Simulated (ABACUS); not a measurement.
# Rh (Fm-3m) in ABACUS: notebook, part 2 of 2

ABACUS 3.10.1. Earlier steps stand in the parts before.

### 3 Equation of state, rPW86PBE, 12.85 Å³/atom (volume scaled by 0.94)

run_abacus.py

```python
"""ABACUS run from a structure file: ASE reads it, the script writes STRU, KPT and INPUT."""
import re
import subprocess
import spglib
from ase import Atoms
from ase.io import read
from ase.units import Bohr

atoms = read("Rh.cif")
cell, frac, numbers = spglib.standardize_cell((atoms.cell[:], atoms.get_scaled_positions(), atoms.numbers), to_primitive=True, symprec=1e-4)
atoms = Atoms(numbers=numbers, cell=cell, scaled_positions=frac, pbc=True)  # the primitive cell
atoms = atoms[(-atoms.numbers).argsort(kind="stable")]  # ABACUS lists atoms element by element
pseudo = {'Rh': 'Rh_ONCV_PBE-1.2.upf'}
orbital = {}
magmoms = None
kmesh = [10, 10, 10]
params = {
    'suffix': 'Rh',
    'calculation': 'scf',
    'basis_type': 'pw',
    'pseudo_dir': './',
    'symmetry': 1,
    'dft_functional': 'GGA_X_RPW86+GGA_C_PBE',
    'ecutwfc': 89,
    'pseudo_rcut': 10,
    'nspin': 1,
    'nbands': 13,
    'ks_solver': 'dav',
    'smearing_method': 'fd',
    'smearing_sigma': 0.00367493,
    'scf_thr': 1e-08,
    'scf_nmax': 100,
    'mixing_type': 'broyden',
    'mixing_beta': 0.7,
    'cal_force': 1,
    'cal_stress': 1,
    'kpar': 4,
}

symbols = atoms.get_chemical_symbols()
elements = list(dict.fromkeys(symbols))
lines = ["ATOMIC_SPECIES"] + [f"{e} {atoms.get_masses()[symbols.index(e)]:.4f} {pseudo[e]}" for e in elements]
if orbital:
    lines += ["", "NUMERICAL_ORBITAL"] + [orbital[e] for e in elements]
lines += ["", "LATTICE_CONSTANT", f"{1 / Bohr:.10f}", "", "LATTICE_VECTORS"]
lines += [" ".join(f"{x:.10f}" for x in v) for v in atoms.cell]
lines += ["", "ATOMIC_POSITIONS", "Direct"]
for e in elements:
    lines += ["", e, "0.0", str(symbols.count(e))]
    for i, p in enumerate(atoms.get_scaled_positions(wrap=False)):
        if symbols[i] == e:
            mag = "" if magmoms is None else " mag " + " ".join(str(x) for x in (magmoms[i] if isinstance(magmoms[i], list) else [magmoms[i]]))
            lines.append(" ".join(f"{x:.10f}" for x in p) + " 1 1 1" + mag)
open("STRU", "w").write("\n".join(lines) + "\n")
open("KPT", "w").write("K_POINTS\n0\nGamma\n%d %d %d 0 0 0\n" % tuple(kmesh))
open("INPUT", "w").write("INPUT_PARAMETERS\n" + "".join(f"{k:<20s}{v}\n" for k, v in params.items()))

done = subprocess.run(['mpirun', '-np', '4', 'abacus'])
if done.returncode:
    raise SystemExit(done.returncode)
log = open("OUT.Rh/running_scf.log").read()
print("final energy (eV):", re.findall(r"FINAL_ETOT_IS (\S+)", log))
```

Rh.cif

```cif
data_Rh
_cell_length_a 3.71821499
_cell_length_b 3.71821499
_cell_length_c 3.71821499
_cell_angle_alpha 90.00000000
_cell_angle_beta 90.00000000
_cell_angle_gamma 90.00000000
_space_group_name_H-M_alt 'Fm-3m'
_space_group_name_Hall '-F 4 2 3'
_space_group_IT_number 225
loop_
_space_group_symop_operation_xyz
'x,y,z'
'-x,-y,-z'
'-y,x,z'
'y,-x,-z'
'-x,-y,z'
'x,y,-z'
'y,-x,z'
'-y,x,-z'
'x,-y,-z'
'-x,y,z'
'-y,-x,-z'
'y,x,z'
'-x,y,-z'
'x,-y,z'
'y,x,-z'
'-y,-x,z'
'z,x,y'
'-z,-x,-y'
'z,-y,x'
'-z,y,-x'
'z,-x,-y'
'-z,x,y'
'z,y,-x'
'-z,-y,x'
'-z,x,-y'
'z,-x,y'
'-z,-y,-x'
'z,y,x'
'-z,-x,y'
'z,x,-y'
'-z,y,x'
'z,-y,-x'
'y,z,x'
'-y,-z,-x'
'x,z,-y'
'-x,-z,y'
'-y,z,-x'
'y,-z,x'
'-x,z,y'
'x,-z,-y'
'-y,-z,x'
'y,z,-x'
'-x,-z,-y'
'x,z,y'
'y,-z,-x'
'-y,z,x'
'x,-z,y'
'-x,z,-y'
'x,y+1/2,z+1/2'
'-x,-y+1/2,-z+1/2'
'-y,x+1/2,z+1/2'
[... 62 lines left out ...]
'-z+1/2,-x,-y+1/2'
'z+1/2,-y,x+1/2'
'-z+1/2,y,-x+1/2'
'z+1/2,-x,-y+1/2'
'-z+1/2,x,y+1/2'
'z+1/2,y,-x+1/2'
'-z+1/2,-y,x+1/2'
'-z+1/2,x,-y+1/2'
'z+1/2,-x,y+1/2'
'-z+1/2,-y,-x+1/2'
'z+1/2,y,x+1/2'
'-z+1/2,-x,y+1/2'
'z+1/2,x,-y+1/2'
'-z+1/2,y,x+1/2'
'z+1/2,-y,-x+1/2'
'y+1/2,z,x+1/2'
'-y+1/2,-z,-x+1/2'
'x+1/2,z,-y+1/2'
'-x+1/2,-z,y+1/2'
'-y+1/2,z,-x+1/2'
'y+1/2,-z,x+1/2'
'-x+1/2,z,y+1/2'
'x+1/2,-z,-y+1/2'
'-y+1/2,-z,x+1/2'
'y+1/2,z,-x+1/2'
'-x+1/2,-z,-y+1/2'
'x+1/2,z,y+1/2'
'y+1/2,-z,-x+1/2'
'-y+1/2,z,x+1/2'
'x+1/2,-z,y+1/2'
'-x+1/2,z,-y+1/2'
'x+1/2,y+1/2,z'
'-x+1/2,-y+1/2,-z'
'-y+1/2,x+1/2,z'
'y+1/2,-x+1/2,-z'
'-x+1/2,-y+1/2,z'
'x+1/2,y+1/2,-z'
'y+1/2,-x+1/2,z'
'-y+1/2,x+1/2,-z'
'x+1/2,-y+1/2,-z'
'-x+1/2,y+1/2,z'
'-y+1/2,-x+1/2,-z'
'y+1/2,x+1/2,z'
'-x+1/2,y+1/2,-z'
'x+1/2,-y+1/2,z'
'y+1/2,x+1/2,-z'
'-y+1/2,-x+1/2,z'
'z+1/2,x+1/2,y'
'-z+1/2,-x+1/2,-y'
'z+1/2,-y+1/2,x'
'-z+1/2,y+1/2,-x'
'z+1/2,-x+1/2,-y'
'-z+1/2,x+1/2,y'
'z+1/2,y+1/2,-x'
'-z+1/2,-y+1/2,x'
'-z+1/2,x+1/2,-y'
'z+1/2,-x+1/2,y'
'-z+1/2,-y+1/2,-x'
'z+1/2,y+1/2,x'
'-z+1/2,-x+1/2,y'
'z+1/2,x+1/2,-y'
'-z+1/2,y+1/2,x'
'z+1/2,-y+1/2,-x'
'y+1/2,z+1/2,x'
'-y+1/2,-z+1/2,-x'
'x+1/2,z+1/2,-y'
'-x+1/2,-z+1/2,y'
'-y+1/2,z+1/2,-x'
'y+1/2,-z+1/2,x'
'-x+1/2,z+1/2,y'
'x+1/2,-z+1/2,-y'
'-y+1/2,-z+1/2,x'
'y+1/2,z+1/2,-x'
'-x+1/2,-z+1/2,-y'
'x+1/2,z+1/2,y'
'y+1/2,-z+1/2,-x'
'-y+1/2,z+1/2,x'
'x+1/2,-z+1/2,y'
'-x+1/2,z+1/2,-y'
loop_
_atom_site_label
_atom_site_type_symbol
_atom_site_symmetry_multiplicity
_atom_site_Wyckoff_symbol
_atom_site_fract_x
_atom_site_fract_y
_atom_site_fract_z
_atom_site_occupancy
Rh1 Rh 4 a 0.0000000000 0.0000000000 0.0000000000 1
```

Potentials or basis: SG15 ONCV 1.2 PBE, plane waves.

The run is started by

```console
> OMP_NUM_THREADS=1 python run_abacus.py > log
```

running log:

```text
ABACUS v3.10.1

               Atomic-orbital Based Ab-initio Computation at UStc

 ------------------------------------------------------------------------------------

 READING GENERAL INFORMATION
                           global_out_dir = OUT.Rh/
                           global_in_card = INPUT
                               pseudo_dir = ./
                              orbital_dir =
                                    DSIZE = 4
                                    GSIZE = 1

 READING UNITCELL INFORMATION
                                    ntype = 1
                  lattice constant (Bohr) = 1.88973
              lattice constant (Angstrom) = 1

 READING ATOM TYPE 1
                               atom label = Rh
                      L=0, number of zeta = 1
                      L=1, number of zeta = 1
                      L=2, number of zeta = 1
             number of atom for this type = 1

                        TOTAL ATOM NUMBER = 1
DIRECT COORDINATES
    atom                   x                   y                   z     mag                  vx                  vy                  vz
taud_Rh1            0.0000000000        0.0000000000        0.0000000000  0.0000        0.0000000000        0.0000000000        0.0000000000

                          Volume (Bohr^3) = 86.7242
                             Volume (A^3) = 12.8512

 Lattice vectors: (Cartesian coordinate: in unit of a_0)
                   +0            +1.85911            +1.85911
             +1.85911                  +0            +1.85911
             +1.85911            +1.85911                  +0
 Reciprocal vectors: (Cartesian coordinate: in unit of 2 pi/a_0)
            -0.268946           +0.268946           +0.268946
            +0.268946           -0.268946           +0.268946
            +0.268946           +0.268946           -0.268946
 The esolver type has been set to : ksdft_pw

                PAO radial cut off (Bohr) = 10

 Read in pseudopotential file is Rh_ONCV_PBE-1.2.upf
                     pseudopotential type = NC
          exchange-correlation functional = PBE
                 nonlocal core correction = 0
                        valence electrons = 17
                                     lmax = 2
                           number of zeta = 0
                     number of projectors = 6
                           L of projector = 0
                           L of projector = 0
                           L of projector = 1
                           L of projector = 1
                           L of projector = 2
                           L of projector = 2
 XC functional updated to : GGA_X_RPW86+GGA_C_PBE
          exchange-correlation functional = GGA_X_RPW86+GGA_C_PBE
     initial pseudo atomic orbital number = 0

 SETUP THE ELECTRONS NUMBER
            electron number of element Rh = 17
      total electron number of element Rh = 17
            AUTOSET number of electrons:  = 17
                           occupied bands = 9
                                   NBANDS = 13
                                   NLOCAL = 9

[... 127 lines left out ...]
              fft grid for wave functions = [ 30, 30, 30 ]
                    number of plane waves = 1471
                         number of sticks = 169

 PARALLEL PW FOR WAVE FUNCTIONS
     PROC   COLUMNS(POT)             PW
        1            169           1471
 --------------- sum -------------------
        1            169           1471

 SETUP NONLOCAL PSEUDOPOTENTIALS IN PLANE WAVE BASIS
 Rh non-local projectors:
 projector 1 L=0
 projector 2 L=0
 projector 3 L=1
 projector 4 L=1
 projector 5 L=2
 projector 6 L=2
      TOTAL NUMBER OF NONLOCAL PROJECTORS = 18

 Init Non-Local PseudoPotential table :
 Init Non-Local-Pseudopotential done.

                                     npwx = 1243

 -------------------------------------------
 SELF-CONSISTENT
 -------------------------------------------
                                 init_chg = atomic

 PW ALGORITHM --------------- ION=   1  ELEC=   1--------------------------------
 Notice: Threshold on eigenvalues was too large.
 hsover_error=0.17 > DRHO=0.00766101
 Origin diag ethr = 0.01
 New diag ethr = 4.50648e-05

 Density error is 0.0050582860323
                          Error Threshold = 4.5064759196e-05
----------------------------------------------------------
     Energy           Rydberg                 eV
----------------------------------------------------------
 E_KohnSham     -217.2718995830      -2956.1358496121
 E_Harris       -217.8008681203      -2963.3328357830
 E_Fermi        1.8791500390         25.5671479279
----------------------------------------------------------
[... 51 lines left out ...]
 Density error is 9.59141530314e-10
                          Error Threshold = 2.71986326432e-10
----------------------------------------------------------
     Energy           Rydberg                 eV
----------------------------------------------------------
 E_KohnSham     -217.2730676975      -2956.1517426264
 E_KS(sigma->0) -217.2726383040      -2956.1459004272
 E_Harris       -217.2733065830      -2956.1549928293
 E_band         -2.7939837031        -38.0140984808
 E_one_elec     -38.9837359954       -530.4009388651
 E_Hartree      32.5762435467        443.2225316707
 E_xc           -22.2868345737       -303.2279405858
 E_Ewald        -188.5778818880      -2565.7337104477
 E_entropy(-TS) -0.0008587871        -0.0116843985
 E_descf        0.0000000000         0.0000000000
 E_exx          0.0000000000         0.0000000000
 E_Fermi        1.8685946067         25.4235339035
----------------------------------------------------------

 charge density convergence is achieved
 final etot is -2956.1517426 eV
 EFERMI = 25.423533903 eV

 STATE ENERGY(eV) AND OCCUPATIONS    NSPIN == 1
 1/12 kpoint (Cartesian) = 0.0000 0.0000 0.0000 (1243 pws)
       1       -53.6512     0.00200000
       2       -21.0975     0.00200000
       3       -21.0975     0.00200000
       4       -21.0975     0.00200000
       5        17.2019     0.00200000
       6        22.0153     0.00200000
       7        22.0153     0.00200000
       8        22.0153     0.00200000
       9        24.2927     0.00200000
      10        24.2927     0.00200000
      11        41.9715        0.00000
      12        47.8133        0.00000
      13        47.8133        0.00000
[... 61 lines left out ...]
 6/12 kpoint (Cartesian) = 0.13447 0.13447 0.13447 (1224 pws)
       1       -53.5011     0.00800000
       2       -22.0114     0.00800000
       3       -21.2223     0.00800000
       4       -21.2223     0.00800000
       5        18.8150     0.00800000
       6        21.9205     0.00800000
       7        21.9205     0.00800000
       8        26.0097    6.48370e-08
       9        26.0097    6.48370e-08
      10        26.3303    1.06330e-10
      11        34.8554    9.53490e-85
      12        41.4505        0.00000
      13        47.9301        0.00000

[... levels at 6 further k points ...]

------------------------------------------------------------------------------------------
 TOTAL-FORCE (eV/Angstrom)
------------------------------------------------------------------------------------------
                       Rh1         0.0000000000         0.0000000000         0.0000000000
------------------------------------------------------------------------------------------

----------------------------------------------------------------
 TOTAL-STRESS (KBAR)
----------------------------------------------------------------
       429.8027467703        -0.0000000000        -0.0000000000
        -0.0000000000       429.8027467703         0.0000000000
        -0.0000000000         0.0000000000       429.8027467703
----------------------------------------------------------------
 TOTAL-PRESSURE: 429.802747 KBAR

 --------------------------------------------
 !FINAL_ETOT_IS -2956.1517426264067581 eV
 --------------------------------------------
```

Hardware: 4 MPI ranks of Intel Xeon Platinum 8488C (Sapphire Rapids), shared host.

Results:

* Free energy: -2956.1517 eV
* Pressure: 43.0 GPa
* Band gap on the k mesh: none (metal or under the smearing width)

Caveat: the potentials were made for another functional, which shifts forces and pressure.

### 4 Equation of state, rPW86PBE, 13.40 Å³/atom (volume scaled by 0.98)

run_abacus.py is that of step 3.

Changes to Rh.cif since step 3:

```diff
@@ -1,5 +1,5 @@
 data_Rh
-_cell_length_a 3.71821499
-_cell_length_b 3.71821499
-_cell_length_c 3.71821499
+_cell_length_a 3.77022474
+_cell_length_b 3.77022474
+_cell_length_c 3.77022474
 _cell_angle_alpha 90.00000000
```

The run is started by

```console
> OMP_NUM_THREADS=1 python run_abacus.py > log
```

The run converged. Its results:

```yaml
Free_energy: -2956.2699 eV
Pressure: 26.8 GPa
Band_gap_on_the_k_mesh: none (metal or under the smearing width)
```

Caveat: the potentials were made for another functional, which shifts forces and pressure.

### 5 Equation of state, rPW86PBE, 13.94 Å³/atom (volume scaled by 1.02)

run_abacus.py is that of step 4.

Changes to Rh.cif since step 4:

```diff
@@ -1,5 +1,5 @@
 data_Rh
-_cell_length_a 3.77022474
-_cell_length_b 3.77022474
-_cell_length_c 3.77022474
+_cell_length_a 3.82083782
+_cell_length_b 3.82083782
+_cell_length_c 3.82083782
 _cell_angle_alpha 90.00000000
```

The run is started by

```console
> OMP_NUM_THREADS=1 python run_abacus.py > log
```

The run converged. Its results:

```yaml
Free_energy: -2956.3386 eV
Pressure: 13.9 GPa
Band_gap_on_the_k_mesh: none (metal or under the smearing width)
```

Caveat: the potentials were made for another functional, which shifts forces and pressure.

### 6 Equation of state, rPW86PBE, 14.49 Å³/atom (volume scaled by 1.06)

run_abacus.py is that of step 5.

Changes to Rh.cif since step 5:

```diff
@@ -1,5 +1,5 @@
 data_Rh
-_cell_length_a 3.82083782
-_cell_length_b 3.82083782
-_cell_length_c 3.82083782
+_cell_length_a 3.87014439
+_cell_length_b 3.87014439
+_cell_length_c 3.87014439
 _cell_angle_alpha 90.00000000
```

Potentials or basis: SG15 ONCV 1.2 PBE, plane waves.

The run is started by

```console
> OMP_NUM_THREADS=1 python run_abacus.py > log
```

It converged, with:

- Free energy: -2956.3681 eV
- Pressure: 3.7 GPa
- Band gap on the k mesh: none (metal or under the smearing width)

Caveat: the potentials were made for another functional, which shifts forces and pressure.

### 7 Equation of state, rPW86PBE

Potentials or basis: SG15 ONCV 1.2 PBE, plane waves.

No new run: the results of the series are fitted here.

What came out:

* Equilibrium volume: 14.72 Å³/atom (rough: see the caveat)
* Bulk modulus: 223 GPa (rough)

Energy against volume, from the lowest point:
| volume (Å³/atom) | energy (meV/atom) |
| --- | --- |
| 12.851 | 216.35 |
| 13.398 | 98.19 |
| 13.945 | 29.45 |
| 14.492 | 0.00 |

Caveat: the minimum lies near or beyond the end of the volumes run; the potentials were made for another functional, which shifts forces and pressure.
